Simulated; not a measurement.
**Si: Sb on a Si site**

Theory: DFT PBE, scalar-relativistic, plane waves, PAW. (420 eV cutoff, 1×1×1 k-mesh, Gaussian smearing of 0.01 eV, collinear spin in charge 0 alone)

Host crystal, relaxed:

```
Si
1.0
     0.00000    2.73505    2.73505
     2.73505    0.00000    2.73505
     2.73505    2.73505    0.00000
Si
2
Direct
  0.75000 0.75000 0.75000
  0.50000 0.50000 0.50000
```

Supercell of 32 atoms, rows in host cell vectors: -1 -1 3; 3 -1 -1; -1 3 -1. Atoms relax at the host's cell from a start displaced at random by 0.06 Å near the defect, so other minima may exist. The cell is small, so energies carry finite-size errors of tenths of an eV. The zone centre alone is far too coarse a mesh for this cell, so the numbers show that error and aren't the defect's converged properties. The host's Kohn–Sham gap is 0.61 eV.

Spin-orbit coupling is left out, which matters for the bands and energies of heavy elements.

Defect: Sb on a Si site, charge 0.

Command:

```bash
dft run input.yaml --threads 4 --pin off --max-ram 8192MiB --backend cpu --events-out ev --progress --plain --runs-dir out
```

The input:

```yaml
crystal:
  lattice:
    - [5.4700937543, 5.4700937543, -5.4700937543]
    - [-5.4700937543, 5.4700937543, 5.4700937543]
    - [5.4700937543, -5.4700937543, 5.4700937543]
  atoms:
    - { symbol: Sb, position: [0.4993461939, 0.7506975433, 1.0133725998], spin: 0.2 }
    - { symbol: Si, position: [0.25, 0.75, 0.25] }
    - { symbol: Si, position: [0.0, 0.75, 0.5] }
    - { symbol: Si, position: [0.5, 1.0, 0.75] }
    - { symbol: Si, position: [0.75, 0.75, 0.75] }
    - { symbol: Si, position: [0.25, 1.0, 1.0] }
    - { symbol: Si, position: [0.0, 0.0, 0.25] }
    - { symbol: Si, position: [0.5, 0.25, 0.5] }
    - { symbol: Si, position: [0.75, 0.0, 0.5] }
    - { symbol: Si, position: [0.25, 0.25, 0.75] }
    - { symbol: Si, position: [0.0, 0.25, 0.0] }
    - { symbol: Si, position: [0.5, 0.5, 0.25] }
    - { symbol: Si, position: [0.75, 0.25, 0.25] }
    - { symbol: Si, position: [0.25, 0.5, 0.5] }
    - { symbol: Si, position: [0.0, 0.5, 0.75] }
    - { symbol: Si, position: [0.75, 0.5, 0.0] }
    - { symbol: Si, position: [0.2488568383, 0.4975924377, 0.7539236548], spin: 0.2 }
    - { symbol: Si, position: [0.0, 0.5, 0.0] }
    - { symbol: Si, position: [0.75, 0.5, 0.25] }
    - { symbol: Si, position: [0.25, 0.75, 0.5] }
    - { symbol: Si, position: [0.5, 0.5, 0.5] }
    - { symbol: Si, position: [0.0, 0.75, 0.75] }
    - { symbol: Si, position: [0.7448030536, 0.7457135369, -0.0177444325], spin: 0.2 }
    - { symbol: Si, position: [0.25, 0.0, 0.25] }
    - { symbol: Si, position: [0.5124714305, 0.7493124473, 0.268341238], spin: 0.2 }
    - { symbol: Si, position: [0.0, 0.0, 0.5] }
    - { symbol: Si, position: [0.75, 0.0, 0.75] }
    - { symbol: Si, position: [0.25, 0.25, 0.0] }
    - { symbol: Si, position: [0.4993687461, -0.0050851572, -0.0043976658], spin: 0.2 }
    - { symbol: Si, position: [0.0, 0.25, 0.25] }
    - { symbol: Si, position: [0.75, 0.25, 0.5] }
    - { symbol: Si, position: [0.5, 0.25, 0.75] }
  host:
    lattice:
      - [0.0, 2.7350468771, 2.7350468771]
      - [2.7350468771, 0.0, 2.7350468771]
      - [2.7350468771, 2.7350468771, 0.0]
    atoms:
      - { symbol: Si, position: [0.75, 0.75, 0.75] }
      - { symbol: Si, position: [0.5, 0.5, 0.5] }
basis:
  ecutwfc: 420
  xc_grid: 2
kpoints:
  mp_grid: { grid: [1, 1, 1], shift: [0.0, 0.0, 0.0] }
hamiltonian:
  xc: pbe
scf:
  occupations: { method: gaussian, width: 0.01 }
output:
  forces: true
  stress: false
  eigenvalues: true
  populations: true
  charged_corrections:
    defect_position: [0.5, 0.75, 1.0]
    epsilon: [[12.9823, 0.0, 0.0], [0.0, 12.9823, 0.0], [0.0, 0.0, 12.9823]]
magnetization:
  spin_polarized: true
relax:
  adjacent_minimum: "off"
  f_tol: 0.025
  max_steps: 45
```

From the output:

```
Warning: RAYON_NUM_THREADS=4 ignored (pool sized by the plan → 4); use --threads N
Crystal: 32 atoms, lattice volume = 654.703 Å³
Basis set: ecut = 420 eV, 12839 PW (Γ), exchange–correlation on 128×128×128 points (8 copies of the dense FFT grid, shifted against one another)
Bands: 102, of which v1, the nominal top of the filled ones, is band 70 counted from 1 (69 counted from 0)
Symmetry: 1 space group operations
Space group: P1 (ITA 1), of the structure as read, at distance tolerance 8.7e-5 Å
k-points: 1
relax step   1: F+E_penalty+E_count = -26187.81554823 eV  Δ(F+E_penalty+E_count) = +0.000e0 eV  max|allowed force component| = 2.578e0 eV/Å  Δτ_max = 0.0000 Å
relax step   2: F+E_penalty+E_count = -26189.09116749 eV  Δ(F+E_penalty+E_count) = -1.276e0 eV  max|allowed force component| = 7.786e-1 eV/Å  Δτ_max = 0.1949 Å
relax step   3: F+E_penalty+E_count = -26189.16505626 eV  Δ(F+E_penalty+E_count) = -7.389e-2 eV  max|allowed force component| = 1.800e-1 eV/Å  Δτ_max = 0.1143 Å
relax step   4: F+E_penalty+E_count = -26189.19579046 eV  Δ(F+E_penalty+E_count) = -3.073e-2 eV  max|allowed force component| = 1.490e-2 eV/Å  Δτ_max = 0.0334 Å
relax step   5: F+E_penalty+E_count = -26189.19579047 eV  Δ(F+E_penalty+E_count) = -1.223e-8 eV  max|allowed force component| = 1.490e-2 eV/Å  Δτ_max = 0.0000 Å
SCF converged after 3 iterations
Free energy (F): -26189.195790 eV
E sigma→0 (E₀):  -26189.195790 eV
Fermi energy:    6.661672 eV
```

The relaxation gained 1.38 eV in 5 steps. Time: 54 s on 4 threads of Intel(R) Xeon(R) Processor @ 2.10GHz (Emerald Rapids), with other jobs on the host, peak memory 0.85 GiB.